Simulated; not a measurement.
**Response of BeCo to small distortions**

```yaml
crystal:
  lattice:
    - [2.57175, 0.00000, 0.00000]
    - [0.00000, 2.57175, 0.00000]
    - [0.00000, 0.00000, 2.57175]
  atoms:
    - { symbol: Be, position: [0.00000, 0.00000, 0.00000] }
    - { symbol: Co, position: [0.50000, 0.50000, 0.50000] }
```

Atom numbers follow the list: Be1, Co2.

The cell is the one relaxed in the Materials Project (mp-2773), not relaxed further here; entries there can be hypothetical.

Other magnetic orders may lie lower; this is the state that the run reached.

The calculation used DFT, LDA, all-electron PAW with datasets made for the crystal, scalar-relativistic.

Numerical set-up: a Γ-centred 13×13×13 k mesh, Fermi–Dirac smearing of 0.03 eV, cutoff 300 eV (chosen by the program for this cell), spin-polarised from start moments Co2 -2 μB.

The unchanged cell is at -8.62 GPa.

In a metal, stresses and small energies carry noise from the k mesh.

x, y and z are the Cartesian axes of the cell as listed; fractional coordinates follow a strain, and an engineering shear is twice the off-diagonal strain component.

Question: One change gave: energy change +3 meV/atom; stress change (xx, yy, zz, yz, xz, xy) -1.75, -1.75, 3.93, 0.00, 0.00, 0.00 GPa, compression positive; moment -0.38 → -0.38 μB. Which change was it?
A. z strained by -2 % at fixed volume
B. atom 1 (Be) moved by (0.1155, 0.1155, 0.1155) Å
C. z strained by +1 % at fixed volume

Answer: A. For z strained by +1 % at fixed volume: energy change under 1 meV/atom; stress change (xx, yy, zz, yz, xz, xy) 0.92, 0.92, -1.74, 0.00, 0.00, 0.00 GPa, compression positive; moment -0.38 → -0.38 μB. For atom 1 (Be) moved by (0.1155, 0.1155, 0.1155) Å: energy change +81 meV/atom; stress change (xx, yy, zz, yz, xz, xy) 3.60, 3.60, 3.60, 2.46, 2.46, 2.46 GPa, compression positive; change of the force on Be1 (-0.960, -0.960, -0.960) eV/Å; moment -0.38 → -0.38 μB.

Question: What force constant does this one finite step give for Be1 along its displacement (all its periodic images move with it)?

Answer: k = −ΔF·u/|u|² = 8.32 eV/Å², so the force pulls the atom back.

Cost: 4 timed runs behind this (inputs of 2 atoms) needed 21 s to 2.5 min of wall time each, on one thread of Arm Neoverse V2 (where recorded). Some hosts were shared, so the times are rough. The program was a development build.
